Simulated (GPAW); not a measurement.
Runs of GPAW 26.7.0 on Sr3SnO. It takes space group Pm-3m (No. 221, cubic). The conventional cell has a = 5.120 Å, b = 5.120 Å, c = 5.120 Å, α = 90.00°, β = 90.00°, γ = 90.00°. Around Sn (site symmetry m-3m) lie 12 Sr at 3.62 Å. Around Sr (site symmetry 4/mmm) lie 2 O at 2.56 Å. O (site symmetry m-3m) has 6 Sr at 2.56 Å as nearest neighbours. 

```tsv
task	level	potentials or basis	spin	band path	band points	spin axis theta (degrees)	spin axis phi (degrees)	soc after scf	gap on the mesh (eV)	V0 of scaled cells (Å³/atom)	B0 (GPa)
band structure	vdW-DF	GPAW PAW data sets (gpaw-data 1.2.1), pw	SOC, no magnetisation	GXMGRX,MR	60	90	45	second variation	0.28	-	-
band structure	GLLB-SC	the program's PAW data sets (release 1.2.1) made for this functional, pw	off	GXMGRX,MR	60	-	-	-	(b)	-	-
equation of state	PBEsol+D4	PAW data sets generated in the run's folder for this functional, pw	off	-	-	-	-	-	-	(a)	51
equation of state	WC	PAW data sets generated in the run's folder for this functional, pw	off	-	-	-	-	-	-	26.54	49
equation of state	BP86	PAW data sets generated in the run's folder for this functional, pw	off	-	-	-	-	-	-	(c)	45
```

Alike in all rows: cell as given; k mesh 4 × 4 × 4; cutoff (eV) 800; smearing fermi-dirac 0.05 eV.

Estimate the missing entries.

(a) 26.15; (b) 0.34; (c) 27.69.

Caveats: spin-orbit coupling was added after a scalar SCF, so levels and gaps hold it while energy, forces, pressure and moments don't (some runs); this program's spin-orbit splittings come out too wide for heavy elements (some runs); the PAW data sets were made with another functional, which shifts forces and pressure a little (some runs); the mesh misses the band edges, which the band path finds closer together (some runs); the GLLB-SC gap is the Kohn-Sham gap of the path plus the derivative discontinuity (some runs); a model potential gives levels but no total energy (some runs); spin-orbit coupling is left out, which moves the levels of the heavy elements (some runs).

A k mesh can miss the band edges, and rows without SOC leave out spin-orbit coupling on Sn, Sr.

Runs at the PBE level aren't shown here.

Wall-clock times with 5 atoms in the input: GLLB-SC band structure, 4.8 min; vdW-DF band structure, 5.5 min; BP86 equation of state, 5.7 min; WC equation of state, 5.9 min; PBEsol+D4 equation of state, 5.9 min. They ran on one thread of Arm Neoverse V2. Each time covers all that its run computed. The hosts were shared with other jobs, which can slow a run.
